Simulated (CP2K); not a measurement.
GaAs:

```xyz
2
Lattice="2.6751 0.0000 0.0000 0.0000 5.2695 0.0000 0.0000 0.0000 2.8221" Properties=species:S:1:pos:R:3 pbc="T T T"
As    0.0000    0.0000    0.0017
Ga    0.0000    2.6347    1.8326
```

Measurements of this composition are mostly on another form, of space group No. 216.

Base run:

| Item | Value |
| --- | --- |
| Program | CP2K 2026.2 |
| Functional | LDA |
| Potentials or basis | POTENTIAL_UZH As GTH-PBE-q5, Ga GTH-PBE-q13; TZVP-MOLOPT-PBE-GTH basis |
| Density cutoff | 9184 eV |
| k mesh | 10 × 5 × 9 |
| Occupations | fermi-dirac, width 0.05 eV |
| Spin | no spin polarisation |

Its results: band gap on the k mesh none (metal or under the smearing width); pressure -3.1 GPa.

Question: The run is repeated on the same cell with these changes: functional from LDA to OLYP. What comes out?

Answer: Band gap on the k mesh none (metal or under the smearing width); pressure -0.9 GPa.

OLYP binds less tightly than LDA, so the same cell stands under more pressure.

Caveats: the potentials were made for another functional, which shifts forces and pressure; the basis of atomic orbitals isn't converged, which shifts pressures, moduli and gaps.

Wall time of the runs with 2 atoms in the input: LDA band structure, 29 s; OLYP band structure, 41 s. They ran on one thread of Arm Neoverse V2. Launch command: `OMP_NUM_THREADS=1 cp2k.psmp -i gaas_bands.inp -o gaas_bands.out`. Each time covers all that its run computed. The hosts were shared, so the times are rough.
